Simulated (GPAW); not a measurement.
# NbB2 (P6/mmm) in GPAW: notebook, part 2 of 3

GPAW 26.7.0. Earlier steps stand in the parts before.

**3. Relaxation of cell and atoms, PBEsol+D3**

File run.py:

```python
from ase import Atoms
from ase.calculators.mixing import SumCalculator
from ase.filters import FrechetCellFilter
from ase.io import write
from ase.optimize import BFGS
from dftd3.ase import DFTD3
from gpaw import GPAW, PW, setup_paths

setup_paths.insert(0, '.')

atoms = Atoms(['Nb', 'B', 'B'],
              cell=[[3.086, 0.0, 0.0],
                    [-1.543, 2.6725543961, 0.0],
                    [0.0, 0.0, 3.306]],
              scaled_positions=[[0.0, 0.0, 0.0],
                                [0.6666666667, 0.3333333333, 0.5],
                                [0.3333333333, 0.6666666667, 0.5]],
              pbc=True)

calc = GPAW(mode=PW(800),
            xc='PBEsol',
            kpts={'size': (7, 7, 6), 'gamma': True},
            occupations={'name': 'fermi-dirac', 'width': 0.05},
            nbands=21,
            convergence={'density': 1e-05, 'forces': 0.0001},
            maxiter=150,
            txt='gpaw.txt')
atoms.calc = SumCalculator([calc, DFTD3(method='pbesol', damping='d3zero')])
opt = BFGS(FrechetCellFilter(atoms), trajectory='relax.traj', logfile='-')
done = opt.run(fmax=0.02, steps=60)
calc.write('gs.gpw')
write('result.traj', atoms)
print('Converged:', done)
print('Cell:', atoms.cell.cellpar().round(4))
print('Volume:', round(atoms.get_volume(), 4))
print(atoms.get_scaled_positions().round(5))
```

Potentials or basis: PAW data sets generated in the run's folder for this functional, pw.

On the command line:

```
$ gpaw-setup -f PBEsol B Nb
$ OMP_NUM_THREADS=1 python run.py
```

gpaw.txt:

```text
__  _  _
 | _ |_)|_||  |
 |__||  | ||/\| - 26.7.0

Input parameters:
  mode=PW(ecut=800.0),
  convergence={'density': 1e-05, 'forces': 0.0001},
  kpts=MonkhorstPack(size=(7, 7, 6), gamma=True),
  maxiter=150,
  nbands=21,
  occupations=Occupations(name='fermi-dirac', width=0.05),
  xc=XC(name='PBEsol')

Diagonalizing LCAO Hamiltonian
Converting LCAO to pw mode

         B  B

       Nb

Atoms  # Å, Bohr magnetons
|   | symbol |         x |        y |        z |    initial magnetic moments |
|---|--------|-----------|----------|----------|-----------------------------|
| 0 |     Nb |  0.000000 | 0.000000 | 0.000000 | ( 0.0000,  0.0000,  0.0000) |
| 1 |      B |  1.543000 | 0.890851 | 1.653000 | ( 0.0000,  0.0000,  0.0000) |
| 2 |      B | -0.000000 | 1.781703 | 1.653000 | ( 0.0000,  0.0000,  0.0000) |

Unit cell  # Å
| periodic |         x |        y |        z |  lengths |     angles |
|----------|-----------|----------|----------|----------|------------|
|      yes |  3.086000 | 0.000000 | 0.000000 | 3.086000 |  90.000000 |
|      yes | -1.543000 | 2.672554 | 0.000000 | 3.086000 |  90.000000 |
|      yes |  0.000000 | 0.000000 | 3.306000 | 3.306000 | 120.000000 |

Number of symmetries: 24
Symmetry operations  # r_c * U_cc + t_c -> r_c
|    | kind |            matrix            |
|----|------|------------------------------|
|  0 |  σ   |  1, 1, 0,  0,-1, 0,  0, 0, 1 |
|  1 |  C2  |  1, 1, 0,  0,-1, 0,  0, 0,-1 |
|  2 |  C6  |  1, 1, 0, -1, 0, 0,  0, 0, 1 |
|  3 |  S6  |  1, 1, 0, -1, 0, 0,  0, 0,-1 |
|  4 |  E   |  1, 0, 0,  0, 1, 0,  0, 0, 1 |
|  5 |  σ   |  1, 0, 0,  0, 1, 0,  0, 0,-1 |
|  6 |  σ   |  1, 0, 0, -1,-1, 0,  0, 0, 1 |
|  7 |  C2  |  1, 0, 0, -1,-1, 0,  0, 0,-1 |
|  8 |  σ   |  0, 1, 0,  1, 0, 0,  0, 0, 1 |
[... 205 lines left out ...]
No gap
No difference between direct/indirect transitions

Stress tensor  # eV/Ang^3
|        x |        y |        z |
|----------|----------|----------|
| 0.002039 | 0.000000 | 0.000000 |
| 0.000000 | 0.002039 | 0.000000 |
| 0.000000 | 0.000000 | 0.005438 |

Forces  # eV/Ang
|        x |        y |       z |
|----------|----------|---------|
|  0.00000 | -0.00000 | 0.00000 |  # Nb   0
| -0.00000 | -0.00000 | 0.00000 |  # B    1
|  0.00000 |  0.00000 | 0.00000 |  # B    2

Interpolating wave functions to new cell

         B  B

       Nb

Atoms  # Å, Bohr magnetons
|   | symbol |         x |         y |         z |    initial magnetic moments |
|---|--------|-----------|-----------|-----------|-----------------------------|
| 0 |     Nb | -0.000000 | -0.000000 | -0.000000 | ( 0.0000,  0.0000,  0.0000) |
| 1 |      B |  1.540491 |  0.889403 |  1.650167 | ( 0.0000,  0.0000,  0.0000) |
| 2 |      B | -0.000000 |  1.778806 |  1.650167 | ( 0.0000,  0.0000,  0.0000) |

Unit cell  # Å
| periodic |         x |         y |         z |  lengths |     angles |
|----------|-----------|-----------|-----------|----------|------------|
|      yes |  3.080983 |  0.000000 | -0.000000 | 3.080983 |  90.000000 |
|      yes | -1.540491 |  2.668209 | -0.000000 | 3.080983 |  90.000000 |
|      yes | -0.000000 | -0.000000 |  3.300334 | 3.300334 | 120.000000 |

Number of symmetries: 24
Symmetry operations  # r_c * U_cc + t_c -> r_c
|    | kind |            matrix            |
|----|------|------------------------------|
|  0 |  σ   |  1, 1, 0,  0,-1, 0,  0, 0, 1 |
|  1 |  C2  |  1, 1, 0,  0,-1, 0,  0, 0,-1 |
|  2 |  C6  |  1, 1, 0, -1, 0, 0,  0, 0, 1 |
|  3 |  S6  |  1, 1, 0, -1, 0, 0,  0, 0,-1 |
|  4 |  E   |  1, 0, 0,  0, 1, 0,  0, 0, 1 |
|  5 |  σ   |  1, 0, 0,  0, 1, 0,  0, 0,-1 |
|  6 |  σ   |  1, 0, 0, -1,-1, 0,  0, 0, 1 |
|  7 |  C2  |  1, 0, 0, -1,-1, 0,  0, 0,-1 |
|  8 |  σ   |  0, 1, 0,  1, 0, 0,  0, 0, 1 |
[... 202 lines left out ...]
No gap
No difference between direct/indirect transitions

Stress tensor  # eV/Ang^3
|         x |         y |         z |
|-----------|-----------|-----------|
| -0.007589 |  0.000000 |  0.000000 |
|  0.000000 | -0.007589 |  0.000000 |
|  0.000000 |  0.000000 | -0.003490 |

Forces  # eV/Ang
|        x |        y |       z |
|----------|----------|---------|
| -0.00000 |  0.00000 | 0.00000 |  # Nb   0
|  0.00000 | -0.00000 | 0.00000 |  # B    1
|  0.00000 |  0.00000 | 0.00000 |  # B    2

Interpolating wave functions to new cell

         B  B

       Nb

Atoms  # Å, Bohr magnetons
|   | symbol |         x |         y |        z |    initial magnetic moments |
|---|--------|-----------|-----------|----------|-----------------------------|
| 0 |     Nb | -0.000000 | -0.000000 | 0.000000 | ( 0.0000,  0.0000,  0.0000) |
| 1 |      B |  1.532824 |  0.884976 | 1.641192 | ( 0.0000,  0.0000,  0.0000) |
| 2 |      B | -0.000000 |  1.769953 | 1.641192 | ( 0.0000,  0.0000,  0.0000) |

Unit cell  # Å
| periodic |         x |        y |         z |  lengths |     angles |
|----------|-----------|----------|-----------|----------|------------|
|      yes |  3.065648 | 0.000000 | -0.000000 | 3.065648 |  90.000000 |
|      yes | -1.532824 | 2.654929 |  0.000000 | 3.065648 |  90.000000 |
|      yes | -0.000000 | 0.000000 |  3.282383 | 3.282383 | 120.000000 |

Number of symmetries: 24
Symmetry operations  # r_c * U_cc + t_c -> r_c
|    | kind |            matrix            |
|----|------|------------------------------|
|  0 |  σ   |  1, 1, 0,  0,-1, 0,  0, 0, 1 |
|  1 |  C2  |  1, 1, 0,  0,-1, 0,  0, 0,-1 |
|  2 |  C6  |  1, 1, 0, -1, 0, 0,  0, 0, 1 |
|  3 |  S6  |  1, 1, 0, -1, 0, 0,  0, 0,-1 |
|  4 |  E   |  1, 0, 0,  0, 1, 0,  0, 0, 1 |
|  5 |  σ   |  1, 0, 0,  0, 1, 0,  0, 0,-1 |
|  6 |  σ   |  1, 0, 0, -1,-1, 0,  0, 0, 1 |
|  7 |  C2  |  1, 0, 0, -1,-1, 0,  0, 0,-1 |
|  8 |  σ   |  0, 1, 0,  1, 0, 0,  0, 0, 1 |
[... 203 lines left out ...]
No gap
No difference between direct/indirect transitions

Stress tensor  # eV/Ang^3
|         x |         y |         z |
|-----------|-----------|-----------|
| -0.038544 |  0.000000 |  0.000000 |
|  0.000000 | -0.038544 |  0.000000 |
|  0.000000 |  0.000000 | -0.032659 |

Forces  # eV/Ang
|        x |        y |       z |
|----------|----------|---------|
| -0.00000 |  0.00000 | 0.00000 |  # Nb   0
|  0.00000 | -0.00000 | 0.00000 |  # B    1
| -0.00000 |  0.00000 | 0.00000 |  # B    2

# Writing to gs.gpw (mode='')
```

stdout:

```text
Step          Energy          fmax
BFGS:    0      -28.458645        0.360214
BFGS:    1      -28.463037        0.278819
BFGS:    2      -28.468612        0.018097
Converged: True
Cell: [  3.0656   3.0656   3.2824  90.      90.     120.    ]
Volume: 26.7156
[[0.      0.      0.     ]
 [0.66667 0.33333 0.5    ]
 [0.33333 0.66667 0.5    ]]
```

Results:

- Free energy: -28.4740 eV
- Relaxed volume: 8.91 Å³/atom
- Relaxed cell: a = 3.066 Å, b = 3.066 Å, c = 3.282 Å, α = 90.00°, β = 90.00°, γ = 120.00°
- Space group after relaxing (to 0.05 Å): P6/mmm (No. 191)
- Energy gained by relaxing: 3.3 meV/atom
- Ionic steps: 3
- Pressure after relaxing: 0.1 GPa
- Band gap on the k mesh: none (metal or under the smearing width)
- Dispersion energy per atom: -0.274 eV

Stress tensor (GPa, compression positive):
```
 0.33  0.00  0.00
 0.00  0.33  0.00
 0.00  0.00 -0.32
```

The path:
| step | energy change (eV) | largest force (eV/Å) | pressure (GPa) | volume (Å³) |
| --- | --- | --- | --- | --- |
| 1 | 0.0000 | 0.0000 | -6.13 | 27.27 |
| 2 | -0.0044 | 0.0000 | -4.66 | 27.13 |
| 3 | -0.0100 | 0.0000 | 0.11 | 26.72 |

Final structure:
```yaml
crystal:
  lattice:
    - [3.06565, 0.00000, 0.00000]
    - [-1.53282, 2.65493, 0.00000]
    - [0.00000, 0.00000, 3.28238]
  atoms:
    - { symbol: Nb, position: [0.00000, 0.00000, 0.00000] }
    - { symbol: B, position: [0.66667, 0.33333, 0.50000] }
    - { symbol: B, position: [0.33333, 0.66667, 0.50000] }
```

Levels at points of the mesh, in eV from the Fermi level:
```
           k point  band 6  band 7  band 8  band 9  band 10  band 11  band 12  band 13
(0.00, 0.00, 0.00)   -4.63   -4.61   -4.61   -3.38     1.16     1.16     3.07     3.07
(0.00, 0.00, 0.50)   -8.94   -2.19   -2.19   -1.99    -1.99    -1.40    -1.40     0.49
```

Caveat: the real-space grid changes only in steps as the cell moves; pairwise dispersion overbinds metals, which lowers pressure and volume.

**4. Relaxation of cell and atoms, PBEsol+D3(BJ)**

Changes to run.py since step 3:

```diff
@@ -27,3 +27,3 @@
             txt='gpaw.txt')
-atoms.calc = SumCalculator([calc, DFTD3(method='pbesol', damping='d3zero')])
+atoms.calc = SumCalculator([calc, DFTD3(method='pbesol', damping='d3bj')])
 opt = BFGS(FrechetCellFilter(atoms), trajectory='relax.traj', logfile='-')
```

Potentials or basis: PAW data sets generated in the run's folder for this functional, pw.

On the command line:

```
$ gpaw-setup -f PBEsol B Nb
$ OMP_NUM_THREADS=1 python run.py
```

gpaw.txt:

```text
__  _  _
 | _ |_)|_||  |
 |__||  | ||/\| - 26.7.0

Input parameters:
  mode=PW(ecut=800.0),
  convergence={'density': 1e-05, 'forces': 0.0001},
  kpts=MonkhorstPack(size=(7, 7, 6), gamma=True),
  maxiter=150,
  nbands=21,
  occupations=Occupations(name='fermi-dirac', width=0.05),
  xc=XC(name='PBEsol')

Diagonalizing LCAO Hamiltonian
Converting LCAO to pw mode

         B  B

       Nb

Atoms  # Å, Bohr magnetons
|   | symbol |         x |        y |        z |    initial magnetic moments |
|---|--------|-----------|----------|----------|-----------------------------|
| 0 |     Nb |  0.000000 | 0.000000 | 0.000000 | ( 0.0000,  0.0000,  0.0000) |
| 1 |      B |  1.543000 | 0.890851 | 1.653000 | ( 0.0000,  0.0000,  0.0000) |
| 2 |      B | -0.000000 | 1.781703 | 1.653000 | ( 0.0000,  0.0000,  0.0000) |

Unit cell  # Å
| periodic |         x |        y |        z |  lengths |     angles |
[... 223 lines left out ...]
No gap
No difference between direct/indirect transitions

Stress tensor  # eV/Ang^3
|        x |        y |        z |
|----------|----------|----------|
| 0.002039 | 0.000000 | 0.000000 |
| 0.000000 | 0.002039 | 0.000000 |
| 0.000000 | 0.000000 | 0.005438 |

Forces  # eV/Ang
|        x |        y |       z |
|----------|----------|---------|
| -0.00000 | -0.00000 | 0.00000 |  # Nb   0
| -0.00000 | -0.00000 | 0.00000 |  # B    1
|  0.00000 |  0.00000 | 0.00000 |  # B    2
[... 5 lines left out ...]
       Nb

Atoms  # Å, Bohr magnetons
|   | symbol |         x |        y |        z |    initial magnetic moments |
|---|--------|-----------|----------|----------|-----------------------------|
| 0 |     Nb | -0.000000 | 0.000000 | 0.000000 | ( 0.0000,  0.0000,  0.0000) |
| 1 |      B |  1.539804 | 0.889006 | 1.649318 | ( 0.0000,  0.0000,  0.0000) |
| 2 |      B | -0.000000 | 1.778012 | 1.649318 | ( 0.0000,  0.0000,  0.0000) |

Unit cell  # Å
| periodic |         x |         y |         z |  lengths |     angles |
|----------|-----------|-----------|-----------|----------|------------|
|      yes |  3.079608 | -0.000000 | -0.000000 | 3.079608 |  90.000000 |
|      yes | -1.539804 |  2.667019 |  0.000000 | 3.079608 |  90.000000 |
|      yes | -0.000000 |  0.000000 |  3.298635 | 3.298635 | 120.000000 |
[... 1235 lines left out ...]
Forces  # eV/Ang
|        x |        y |       z |
|----------|----------|---------|
| -0.00000 |  0.00000 | 0.00000 |  # Nb   0
| -0.00000 | -0.00000 | 0.00000 |  # B    1
|  0.00000 |  0.00000 | 0.00000 |  # B    2

# Writing to gs.gpw (mode='')
```

stdout:

```text
Step          Energy          fmax
BFGS:    0      -28.888163        0.468335
BFGS:    1      -28.895503        0.366570
BFGS:    2      -28.905138        0.029348
BFGS:    3      -28.905180        0.033423
BFGS:    4      -28.905260        0.032317
BFGS:    5      -28.905297        0.018361
Converged: True
Cell: [  3.0632   3.0632   3.2704  90.      90.     120.    ]
Volume: 26.5751
[[0.      0.      0.     ]
 [0.66667 0.33333 0.5    ]
 [0.33333 0.66667 0.5    ]]
```

What came out:

```
Free energy                            : -28.9107 eV
Relaxed volume                         : 8.86 Å³/atom
Relaxed cell                           : a = 3.063 Å, b = 3.063 Å, c = 3.270 Å, α = 90.00°, β = 90.00°, γ = 120.00°
Space group after relaxing (to 0.05 Å) : P6/mmm (No. 191)
Energy gained by relaxing              : 5.7 meV/atom
Ionic steps                            : 6
Pressure after relaxing                : -0.2 GPa
Band gap on the k mesh                 : none (metal or under the smearing width)
Dispersion energy per atom             : -0.421 eV
```

Step by step:
```tsv
step	energy change (eV)	largest force (eV/Å)	pressure (GPa)	volume (Å³)
1	0.0000	0.0000	-7.87	27.27
2	-0.0073	0.0000	-6.03	27.09
3	-0.0170	0.0000	0.19	26.55
4	-0.0170	0.0000	0.02	26.56
5	-0.0171	0.0000	-0.20	26.58
6	-0.0171	0.0000	-0.20	26.58
```

Final structure:
```cif
data_structure
_symmetry_space_group_name_H-M 'P 1'
_symmetry_Int_Tables_number 1
_cell_length_a 3.0632
_cell_length_b 3.0632
_cell_length_c 3.2704
_cell_angle_alpha 90.000
_cell_angle_beta 90.000
_cell_angle_gamma 120.000
_cell_volume 26.58
loop_
_atom_site_label
_atom_site_type_symbol
_atom_site_fract_x
_atom_site_fract_y
_atom_site_fract_z
_atom_site_occupancy
Nb1 Nb 0.00000 0.00000 0.00000 1
B1 B 0.66667 0.33333 0.50000 1
B2 B 0.33333 0.66667 0.50000 1
```

Levels at points of the mesh, in eV from the Fermi level:
```csv
k point,band 5,band 6,band 7,band 8,band 9,band 10,band 11,band 12,band 13,band 14
"(0.00, 0.00, 0.00)",-14.69,-4.66,-4.66,-4.65,-3.36,1.18,1.18,3.12,3.12,4.21
"(0.00, 0.00, 0.50)",-12.21,-8.97,-2.22,-2.22,-2.03,-2.03,-1.41,-1.41,0.55,4.12
```

Caveat: the real-space grid changes only in steps as the cell moves; pairwise dispersion overbinds metals, which lowers pressure and volume.

**5. Relaxation of cell and atoms, PBEsol+D3(BJ)+ATM**

Changes to run.py since step 4:

```diff
@@ -27,3 +27,3 @@
             txt='gpaw.txt')
-atoms.calc = SumCalculator([calc, DFTD3(method='pbesol', damping='d3bj')])
+atoms.calc = SumCalculator([calc, DFTD3(damping='d3bj', params_tweaks=dict(method='pbesol', atm=True))])
 opt = BFGS(FrechetCellFilter(atoms), trajectory='relax.traj', logfile='-')
```

On the command line:

```
$ gpaw-setup -f PBEsol B Nb
$ OMP_NUM_THREADS=1 python run.py
```

Results (log left out):

```yaml
Free_energy: -28.7603 eV
Relaxed_volume: 8.91 Å³/atom
Relaxed_cell: a = 3.069 Å, b = 3.069 Å, c = 3.276 Å, α = 90.00°, β = 90.00°, γ = 120.00°
Space_group_after_relaxing_to_0.05_Å: P6/mmm (No. 191)
Energy_gained_by_relaxing: 3.5 meV/atom
Ionic_steps: 6
Pressure_after_relaxing: -0.1 GPa
Band_gap_on_the_k_mesh: none (metal or under the smearing width)
Dispersion_energy_per_atom: -0.369 eV
```

Stress tensor (GPa, compression positive):
```
-0.10  0.00  0.00
 0.00 -0.10  0.00
 0.00  0.00 -0.18
```

The path:
```tsv
step	energy change (eV)	largest force (eV/Å)	pressure (GPa)	volume (Å³)
1	0.0000	0.0000	-6.19	27.27
2	-0.0045	0.0000	-4.72	27.13
3	-0.0103	0.0000	0.12	26.70
4	-0.0103	0.0000	0.03	26.71
5	-0.0104	0.0000	-0.18	26.73
6	-0.0104	0.0000	-0.12	26.72
```

Final structure:
```
CELL_PARAMETERS angstrom
3.06882 0.00000 0.00000
-1.53441 2.65767 0.00000
0.00000 0.00000 3.27615
ATOMIC_POSITIONS crystal
Nb 0.00000 0.00000 0.00000
B 0.66667 0.33333 0.50000
B 0.33333 0.66667 0.50000
```

Levels at points of the mesh, in eV from the Fermi level:
| k point | band 6 | band 7 | band 8 | band 9 | band 10 | band 11 | band 12 | band 13 |
| --- | --- | --- | --- | --- | --- | --- | --- | --- |
| (0.00, 0.00, 0.00) | -4.64 | -4.64 | -4.62 | -3.35 | 1.16 | 1.16 | 3.10 | 3.10 |
| (0.00, 0.00, 0.50) | -8.94 | -2.20 | -2.20 | -2.01 | -2.01 | -1.40 | -1.40 | 0.54 |

Caveat: the real-space grid changes only in steps as the cell moves; pairwise dispersion overbinds metals, which lowers pressure and volume.

(Continued in part 3 of 3.)
